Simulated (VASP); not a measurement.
# MnO2 (P-3m1) in VASP: a series of runs, part 2 of 2

VASP 6.6.1. The steps go on from the part before.

## Step 5: Single point, r2SCAN, collinear spin, ferromagnetic start

Input file INCAR:

```
SYSTEM = MnO2
ADDGRID = .False.
ALGO = Normal
EDIFF = 1E-6
ENCUT = 520
ISIF = 2
ISMEAR = 0
ISPIN = 2
LASPH = .True.
LCHARG = .False.
LMAXMIX = 4
LMIXTAU = .True.
LORBIT = 11
LREAL = .False.
LWAVE = .False.
MAGMOM = 4 0 0
METAGGA = R2SCAN
NBANDS = 24
NELM = 100
PREC = Accurate
SIGMA = 0.05
```

Input file KPOINTS:

```
k-points
0
Gamma
  3 3 2
  0 0 0
```

Input file POSCAR:

```
MnO2
1.0
    2.8565781804      0.0000000000      0.0000000000
   -1.4282890902      2.4738692722      0.0000000000
    0.0000000000      0.0000000000      4.6013740589
Mn O
1 2
Direct
    0.0186700000     -0.0033200000      0.4886240000
    0.3165570000      0.6444560000      0.7182440000
    0.6490790000      0.3390650000      0.3129550000
```

Potentials or basis: VASP PAW PBE potentials, release 64 (Mn_pv, O).

Run with:

```
$ cat potpaw_PBE.64/Mn_pv/POTCAR potpaw_PBE.64/O/POTCAR > POTCAR
$ mpirun -np 1 vasp_std > vasp.out
```

OUTCAR:

```text
SYSTEM = MnO2
   EDIFF = 1E-6
   ENCUT = 520
   ISIF = 2
   ISMEAR = 0
   ISPIN = 2
   LASPH = .True.
   LORBIT = 11
   LREAL = .False.
   METAGGA = R2SCAN
   NELM = 100
   PREC = Accurate

 Found     10 irreducible k-points:

 Following reciprocal coordinates:
            Coordinates               Weight
  0.000000  0.000000  0.000000      1.000000
  0.333333 -0.000000  0.000000      2.000000
  0.000000  0.333333  0.000000      2.000000
 -0.333333  0.333333  0.000000      2.000000
  0.333333  0.333333  0.000000      2.000000
  0.000000  0.000000  0.500000      1.000000
   k-points           NKPTS =     10   k-points in BZ     NKDIM =     10   number of bands    NBANDS=     24
   number of dos      NEDOS =    301   number of ions     NIONS =      3
   total plane-waves  NPLWV =  20736
   dimension x,y,z NGX =    24 NGY =   24 NGZ =   36
   dimension x,y,z NGXF=    48 NGYF=   48 NGZF=   72
   ions per type =               1   2
   NGX,Y,Z   is equivalent  to a cutoff of  13.97, 13.97, 13.01 a.u.
   NGXF,Y,Z  is equivalent  to a cutoff of  27.93, 27.93, 26.01 a.u.
 SYSTEM =  MnO2
   PREC   = accura    normal or accurate (medium, high low for compatibility)
[... 398 lines left out ...]

  FORCE on cell =-STRESS in cart. coord.  units (eV):
  Direction    XX          YY          ZZ          XY          YZ          ZX
  --------------------------------------------------------------------------------------
  -------------------------------------------------------------------------------------
  Total        1.4894106      1.7823737      0.7735177      1.0286805      0.7653370     -1.2472851
  in kB       73.3862400     87.8211133     38.1127646     50.6851437     37.7096839    -61.4562278
  external PRESSURE =      66.4400393 kB  Pullay stress =       0.0000000 kB

 VOLUME and BASIS-vectors are now :
 -----------------------------------------------------------------------------
  energy-cutoff  :      520.00
  volume of cell :       32.52
      direct lattice vectors                 reciprocal lattice vectors
     2.856578180  0.000000000  0.000000000     0.350069187  0.202112539  0.000000000
    -1.428289090  2.473869272  0.000000000     0.000000000  0.404225078  0.000000000
     0.000000000  0.000000000  4.601374059     0.000000000  0.000000000  0.217326387

 POSITION                                       TOTAL-FORCE (eV/Angst)
 -----------------------------------------------------------------------------------
     -1.37021      2.46566      2.24834        -1.636784     -0.157037      3.782136
     -0.01620      1.59430      3.30491         0.034521      0.489337     -1.180549
      1.36986      0.83880      1.44002         1.602263     -0.332301     -2.601587
 -----------------------------------------------------------------------------------
    total drift:                                0.003783     -0.014437      0.010255

  FREE ENERGIE OF THE ION-ELECTRON SYSTEM (eV)
  ---------------------------------------------------
  free  energy   TOTEN  =       -32.1566990586 eV

  energy  without entropy=      -32.1566990586  energy(sigma->0) =      -32.15669906

 total charge

# of ion       s       p       d       tot
------------------------------------------
    1        0.392   6.488   4.905  11.785
    2        1.589   3.401   0.000   4.990
    3        1.585   3.519   0.000   5.104
--------------------------------------------------
tot          3.566  13.408   4.905  21.880

 magnetization (x)

# of ion       s       p       d       tot
------------------------------------------
    1        0.030   0.042   2.845   2.918
    2        0.005  -0.045   0.000  -0.040
    3        0.004   0.055   0.000   0.059
--------------------------------------------------
tot          0.039   0.053   2.845   2.937
```

stdout:

```text
POSCAR found type information on POSCAR MnO
 POSCAR found :  2 types and       3 ions
 scaLAPACK will be used
 -----------------------------------------------------------------------------
|                                                                             |
|                                                                             |
|     You enforced a specific xc type in the INCAR file but a different       |
|     I HOPE YOU KNOW WHAT YOU ARE DOING!                                     |
|                                                                             |
 -----------------------------------------------------------------------------

 LDA part: xc-table for (None), standard interpolation
 POSCAR, INCAR and KPOINTS ok, starting setup
 FFT: planning ... GRIDC
 FFT: planning ... GRID_SOFT
 FFT: planning ... GRID
 WAVECAR not read
 entering main loop
```

It took 1.7 min on 1 thread of Intel Xeon Platinum 8375C at 2.90GHz (Ice Lake), shared host; peak memory 0.17 GiB.

These settings aren't checked as converged: the numbers below hold their error.

What came out:

- Free energy: -32.1567 eV
- Pressure: 6.6 GPa
- Largest force: 4.124 eV/Å
- Band gap on the k mesh: 1.94 eV, direct
- Net moment: 3.00 μB per cell
- Site moments: Mn +2.92; O -0.04, +0.06 μB
- Valence electrons inside the program's atomic spheres: Mn 11.79; O 4.99, 5.10

Caveat: the k mesh is coarse (spacing up to 0.85 Å⁻¹), so the values aren't converged; the PAW data sets were made with another functional, which shifts forces and pressure a little; an odd mesh through Γ misses points on the zone boundary, where band edges often lie; a cell with one magnetic atom can't hold antiferromagnetic order, which such compounds often take.

## Step 6: Single point, r2SCAN, collinear spin, ferromagnetic start

INCAR: that of step 5 with these lines changed.

```diff
@@ -4,3 +4,3 @@
 EDIFF = 1E-6
-ENCUT = 520
+ENCUT = 220
 ISIF = 2
```

Input file KPOINTS:

```
k-points
0
Gamma
  5 5 3
  0 0 0
```

Input file POSCAR:

```
MnO2
1.0
    2.8565781804      0.0000000000      0.0000000000
   -1.4282890902      2.4738692722      0.0000000000
    0.0000000000      0.0000000000      4.6013740589
Mn O
1 2
Direct
    0.0000000000      0.0000000000      0.5000000000
    0.3333333333      0.6666666667      0.7062925700
    0.6666666667      0.3333333333      0.2937074300
```

Potentials or basis: VASP PAW PBE potentials, release 64 (Mn_pv, O).

Run with:

```
$ cat potpaw_PBE.64/Mn_pv/POTCAR potpaw_PBE.64/O/POTCAR > POTCAR
$ mpirun -np 1 vasp_std > vasp.out
```

OUTCAR:

```text
SYSTEM = MnO2
   EDIFF = 1E-6
   ENCUT = 220
   ISIF = 2
   ISMEAR = 0
   ISPIN = 2
   LASPH = .True.
   LORBIT = 11
   LREAL = .False.
   METAGGA = R2SCAN
   NELM = 100
   PREC = Accurate

 Found     12 irreducible k-points:

 Following reciprocal coordinates:
            Coordinates               Weight
  0.000000  0.000000  0.000000      1.000000
  0.200000  0.000000  0.000000      6.000000
  0.400000  0.000000  0.000000      6.000000
  0.200000  0.200000  0.000000      6.000000
  0.400000  0.200000  0.000000      6.000000
  0.000000  0.000000  0.333333      2.000000
   k-points           NKPTS =     12   k-points in BZ     NKDIM =     12   number of bands    NBANDS=     24
   number of dos      NEDOS =    301   number of ions     NIONS =      3
   total plane-waves  NPLWV =   4704
   dimension x,y,z NGX =    14 NGY =   14 NGZ =   24
   dimension x,y,z NGXF=    28 NGYF=   28 NGZF=   48
   ions per type =               1   2
   NGX,Y,Z   is equivalent  to a cutoff of   8.15,  8.15,  8.67 a.u.
   NGXF,Y,Z  is equivalent  to a cutoff of  16.30, 16.30, 17.34 a.u.
 SYSTEM =  MnO2
   PREC   = accura    normal or accurate (medium, high low for compatibility)
   ISTART =      0    job   : 0-new  1-cont  2-samecut
   ICHARG =      2    charge: 1-file 2-atom 10-const
   ISPIN  =      2    spin polarized calculation?
   LNONCOLLINEAR =      F non collinear calculations
   LSORBIT =      F    spin-orbit coupling
   LASPH  =      T    aspherical Exc in radial PAW
   ENCUT  =  220.0 eV  16.17 Ry    4.02 a.u.   3.45  3.45  5.56*2*pi/ulx,y,z
   NELM   =    100;   NELMIN=  2; NELMDL= -5     # of ELM steps
   EDIFF  = 0.1E-05   stopping-criterion for ELM
   LREAL  =      F    real-space projection
   EDIFFG = 0.1E-04   stopping-criterion for IOM
   NSW    =      0    number of steps for IOM
   IBRION =     -1    ionic relax: 0-MD 1-quasi-New 2-CG
   NFREE  =      0    steps in history (QN), initial steepest desc. (CG)
   ISIF   =      2    stress and relaxation
   ISYM   =      2    0-nonsym 1-usesym 2-fastsym
   POTIM  = 0.5000    time-step for ionic-motion
   TEBEG  =    0.0;   TEEND  =   0.0 temperature during run
   PSTRESS=    0.0 pullay stress
   NELECT =      25.0000    total number of electrons
   NUPDOWN=      -1.0000    fix difference up-down
   EMIN   =  10.00;   EMAX   =-10.00  energy-range for DOS
   EFERMI =   0.00;   METHOD = LEGACY
   ISMEAR =     0;   SIGMA  =   0.05  broadening in eV -4-tet -1-fermi 0-gaus
   EFERMI_NEDOS =   21; number of points for ismear=-14 and -15
   IALGO  =     38    algorithm
   IMIX   =      4    mixing-type and parameters
     AMIX     =   0.40;   BMIX     =  1.00
     AMIX_MAG =   1.60;   BMIX_MAG =  1.00
  volume/ion in A,a.u.               =      10.84        73.15
  Fermi-wavevector in a.u.,A,eV,Ry     =   1.499747  2.834111 30.602787  2.249241
  Thomas-Fermi vector in A             =   2.611337
   LORBIT       =     11    0 simple, 1 ext, 2 COOP (PROOUT), +10 PAW based schemes
   METAGGA = R2SCAN    functional components
   LHFCALC =     F    Hartree Fock is set to
   AEXX    =    0.0000 exact exchange contribution
   IVDW    =     0    specifies the selected vdW correction
   LEPSILON=     F    determine dielectric tensor
   LRPA    =     F    only Hartree local field effects (RPA)
 spin polarized calculation
 Gauss-broadening in eV      SIGMA  =   0.05
  energy-cutoff  :      220.00
  volume of cell :       32.52
 maximum number of plane-waves:       248
 NGX is ok and might be reduce to    14
   NGX =  7   NGY =  7   NGZ = 11

 number of electron      24.9999804 magnetization       2.9999940

 Free energy of the ion-electron system (eV)
  ---------------------------------------------------
  ext. energy  EPLUGINS =         0.00000000
  ---------------------------------------------------
  free energy    TOTEN  =       -32.87311208 eV

  energy without entropy =      -32.87311208  energy(sigma->0) =      -32.87311208

 E-fermi :   2.8439     XC(G=0): -11.5357

 val. band max:        2.5808123638   @ k =   0.0000   0.0000   0.3333
 cond. band min:       4.3727697986   @ k =   0.0000   0.0000   0.0000
 fundamental gap:      1.7919574348
 Fermi energy:         2.8439204166

 spin component 1

 k-point     1 :       0.0000    0.0000    0.0000
  band No.  band energies     occupation
      1     -49.8289      1.00000
      2     -49.7406      1.00000
      3     -49.7403      1.00000
      4     -18.4921      1.00000
      5     -16.4132      1.00000
      6      -4.0082      1.00000
[... 16 lines left out ...]
     23      27.4263      0.00000
     24      28.1008      0.00000

 k-point     2 :       0.2000    0.0000    0.0000
  band No.  band energies     occupation
      1     -49.8089      1.00000
      2     -49.7960      1.00000
      3     -49.7871      1.00000
      4     -18.0371      1.00000
      5     -16.5651      1.00000
      6      -3.5765      1.00000
[... 16 lines left out ...]
     23      25.7912      0.00000
     24      27.5680      0.00000

 k-point     3 :       0.4000    0.0000    0.0000
  band No.  band energies     occupation
      1     -49.8268      1.00000
      2     -49.7921      1.00000
      3     -49.7419      1.00000
      4     -17.1828      1.00000
      5     -16.7771      1.00000
      6      -4.1206      1.00000
[... 16 lines left out ...]
     23      24.9569      0.00000
     24      27.9117      0.00000
[... 28 lines left out ...]
 k-point     5 :       0.4000    0.2000    0.0000
  band No.  band energies     occupation
      1     -49.8361      1.00000
      2     -49.8064      1.00000
      3     -49.7477      1.00000
      4     -16.9063      1.00000
      5     -16.8490      1.00000
      6      -3.8345      1.00000
[... 16 lines left out ...]
     23      22.9447      0.00000
     24      27.3646      0.00000

 k-point     6 :       0.0000    0.0000    0.3333
  band No.  band energies     occupation
      1     -49.7234      1.00000
      2     -49.7104      1.00000
      3     -49.7101      1.00000
      4     -18.3833      1.00000
      5     -16.4879      1.00000
      6      -3.4076      1.00000
[... 16 lines left out ...]
     23      27.2394      0.00000
     24      27.2398      0.00000

 [... further k-points ...]

 spin component 2

 k-point     1 :       0.0000    0.0000    0.0000
  band No.  band energies     occupation
      1     -45.6933      1.00000
      2     -45.6930      1.00000
      3     -45.5407      1.00000
      4     -18.4412      1.00000
      5     -16.3722      1.00000
      6      -2.9387      1.00000
[... 16 lines left out ...]
     23      28.9354      0.00000
     24      29.2912      0.00000

 k-point     2 :       0.2000    0.0000    0.0000
  band No.  band energies     occupation
      1     -45.7742      1.00000
      2     -45.7402      1.00000
      3     -45.5047      1.00000
      4     -17.9808      1.00000
      5     -16.5196      1.00000
      6      -2.5773      1.00000
[... 16 lines left out ...]
     23      26.3042      0.00000
     24      28.1518      0.00000

 k-point     3 :       0.4000    0.0000    0.0000
  band No.  band energies     occupation
      1     -45.8201      1.00000
      2     -45.7503      1.00000
      3     -45.4463      1.00000
      4     -17.1261      1.00000
      5     -16.7237      1.00000
      6      -3.1085      1.00000
[... 16 lines left out ...]
     23      25.5927      0.00000
     24      28.5382      0.00000
[... 28 lines left out ...]
 k-point     5 :       0.4000    0.2000    0.0000
  band No.  band energies     occupation
      1     -45.8276      1.00000
      2     -45.7761      1.00000
      3     -45.4494      1.00000
      4     -16.8482      1.00000
      5     -16.7962      1.00000
      6      -2.9229      1.00000
[... 16 lines left out ...]
     23      23.6160      0.00000
     24      28.1227      0.00000

 k-point     6 :       0.0000    0.0000    0.3333
  band No.  band energies     occupation
      1     -45.6650      1.00000
      2     -45.6648      1.00000
      3     -45.4380      1.00000
      4     -18.3281      1.00000
      5     -16.4442      1.00000
      6      -2.3692      1.00000
[... 16 lines left out ...]
     23      28.0236      0.00000
     24      28.0240      0.00000

 [... further k-points ...]

------------------------ aborting loop because EDIFF is reached ----------------------------------------

  FORCE on cell =-STRESS in cart. coord.  units (eV):
  Direction    XX          YY          ZZ          XY          YZ          ZX
  --------------------------------------------------------------------------------------
  -------------------------------------------------------------------------------------
  Total      -36.8054288    -36.8054288    -38.5279744      0.0000000      0.0000000      0.0000000
  in kB    -1813.4770507  -1813.4770508  -1898.3503153      0.0000000      0.0000000      0.0000000
  external PRESSURE =   -1841.7681389 kB  Pullay stress =       0.0000000 kB

 VOLUME and BASIS-vectors are now :
 -----------------------------------------------------------------------------
  energy-cutoff  :      220.00
  volume of cell :       32.52
      direct lattice vectors                 reciprocal lattice vectors
     2.856578180  0.000000000  0.000000000     0.350069187  0.202112539  0.000000000
    -1.428289090  2.473869272  0.000000000     0.000000000  0.404225078  0.000000000
     0.000000000  0.000000000  4.601374059     0.000000000  0.000000000  0.217326387

 POSITION                                       TOTAL-FORCE (eV/Angst)
 -----------------------------------------------------------------------------------
      0.00000      0.00000      2.30069         0.000000      0.000000      0.000000
     -0.00000      1.64925      3.24992         0.000000     -0.000000      0.733887
      1.42829      0.82462      1.35146        -0.000000      0.000000     -0.733887
 -----------------------------------------------------------------------------------
    total drift:                                0.000000      0.000000      0.000000

  FREE ENERGIE OF THE ION-ELECTRON SYSTEM (eV)
  ---------------------------------------------------
  free  energy   TOTEN  =       -32.8731120771 eV

  energy  without entropy=      -32.8731120771  energy(sigma->0) =      -32.87311208

 total charge

# of ion       s       p       d       tot
------------------------------------------
    1        0.390   6.505   4.888  11.784
    2        1.852   3.563   0.000   5.415
    3        1.852   3.563   0.000   5.415
--------------------------------------------------
tot          4.094  13.632   4.888  22.614

 magnetization (x)

# of ion       s       p       d       tot
------------------------------------------
    1        0.031   0.039   2.894   2.964
    2        0.004  -0.000   0.000   0.004
    3        0.004  -0.000   0.000   0.004
--------------------------------------------------
tot          0.040   0.039   2.894   2.973
```

stdout:

```text
POSCAR found type information on POSCAR MnO
 POSCAR found :  2 types and       3 ions
 scaLAPACK will be used
 -----------------------------------------------------------------------------
|                                                                             |
|                                                                             |
|     You enforced a specific xc type in the INCAR file but a different       |
|     I HOPE YOU KNOW WHAT YOU ARE DOING!                                     |
|                                                                             |
 -----------------------------------------------------------------------------

 LDA part: xc-table for (None), standard interpolation
 POSCAR, INCAR and KPOINTS ok, starting setup
 FFT: planning ... GRIDC
 FFT: planning ... GRID_SOFT
 FFT: planning ... GRID
 WAVECAR not read
 entering main loop
```

Wall time 46 s (1 thread of Intel Xeon Platinum 8375C at 2.90GHz (Ice Lake), shared host); peak memory 0.12 GiB.

The run converged, but a check on its numbers failed (symmetry, net force, bounds or a known fault of this set-up), so they aren't taken as properties of the crystal.

Caveat: the k mesh is coarse (spacing up to 0.51 Å⁻¹), so the values aren't converged; the cutoff lies under the usual one of these potentials, so the numbers hold a large basis-set error; the pressure on the cell as given is tens of GPa; the PAW data sets were made with another functional, which shifts forces and pressure a little; an odd mesh through Γ misses points on the zone boundary, where band edges often lie; a cell with one magnetic atom can't hold antiferromagnetic order, which such compounds often take.

## Step 7: For comparison

An earlier run on the cell as given: functional PBE; potentials or basis VASP PAW PBE potentials, release 64 (Mn_pv, O); cutoff 520 eV; k mesh 11 × 11 × 6; occupations fermi-dirac, width 0.05 eV; collinear spin, ferromagnetic start; starting moments [4.0, 0.0, 0.0] μB.

* Pressure: 5.8 GPa
* Largest force: 0.310 eV/Å
* Band gap on the k mesh: 0.81 eV, indirect (least direct gap 0.87 eV)
* Net moment: 3.00 μB per cell
* Site moments: Mn +2.83; O +0.04 μB
* Valence electrons inside the program's atomic spheres: Mn 11.75; O 5.00
